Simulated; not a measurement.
Input, command and steps of a relaxation.

```yaml
crystal:
  lattice:
    - [1.6795787716, 0.9697052559, 6.9312985375]
    - [-1.6795787716, 0.9697052559, 6.9312985375]
    - [0.0, -1.9394105118, 6.9312985375]
  atoms:
    - { symbol: Na, position: [0.8345908916, 0.8345908916, 0.8345908916] }
    - { symbol: V, position: [0.0018455674, 0.0018455674, 0.0018455674] }
    - { symbol: S, position: [0.600344355, 0.600344355, 0.600344355] }
    - { symbol: S, position: [0.4032191861, 0.4032191861, 0.4032191861] }
basis:
  ecutwfc: 420
kpoints:
  mp_grid: { grid: [12, 12, 12] }
hamiltonian:
  xc: pbesol
scf:
  occupations: { method: gaussian, width: 0.1 }
output:
  forces: true
  stress: true
  eigenvalues: true
relax:
  adjacent_minimum: "off"
  f_tol: 0.01
  max_steps: 30
  cell: { stress_tol: 0.1, fix: [volume] }
```

```bash
dft run input.yaml --threads 1 --pin off --max-ram 2560MiB --backend cpu --events-out ev --progress --plain --runs-dir out
```

Level of theory: DFT PBEsol, scalar-relativistic, plane waves, PAW.

The volume is held at 1.03 times that of the relaxed cell.

Of 4 frames 3 are shown, positions in Å and forces in eV/Å; the SCF threshold varies from step to step. Steps run on the plane waves of an earlier cell, with a Pulay correction in the pressure. The basis is chosen afresh for the last frame, the zero of the energies, and at times for earlier ones too; energy and pressure step there, also at an unchanged geometry.

```xyz
4
Lattice="1.6796 0.9697 6.9313 -1.6796 0.9697 6.9313 0.0000 -1.9394 6.9313" Properties=species:S:1:pos:R:3:forces:R:3 pbc="T T T" step=1 free_energy_over_end_meV_per_atom=1.03 pressure_GPa=-2.67
Na    0.0000    0.0000   17.3544    0.0000    0.0000    0.0018
V     0.0000    0.0000    0.0384    0.0000    0.0000   -0.0059
S     0.0000    0.0000   12.4835    0.0000    0.0000    0.2362
S     0.0000    0.0000    8.3845    0.0000    0.0000   -0.2321
4
Lattice="1.6827 0.9715 6.9060 -1.6827 0.9715 6.9060 0.0000 -1.9430 6.9060" Properties=species:S:1:pos:R:3:forces:R:3 pbc="T T T" step=2 free_energy_over_end_meV_per_atom=0.04 pressure_GPa=-1.97
Na    0.0000    0.0000   17.2910    0.0000    0.0000   -0.0021
V     0.0000    0.0000    0.0381    0.0000    0.0000    0.0017
S     0.0000    0.0000   12.4551    0.0000    0.0000   -0.0162
S     0.0000    0.0000    8.3369    0.0000    0.0000    0.0166
4
Lattice="1.6809 0.9704 6.9208 -1.6809 0.9704 6.9208 0.0000 -1.9409 6.9208" Properties=species:S:1:pos:R:3:forces:R:3 pbc="T T T" step=4 free_energy_over_end_meV_per_atom=0.00 pressure_GPa=-2.03
Na    0.0000    0.0000   17.3277    0.0000    0.0000    0.0016
V     0.0000    0.0000    0.0383    0.0000    0.0000   -0.0017
S     0.0000    0.0000   12.4814    0.0000    0.0000    0.0018
S     0.0000    0.0000    8.3554    0.0000    0.0000   -0.0017
```

It took 120 s on 1 thread of Arm Neoverse V1 (shared host), peak memory 0.57 GiB.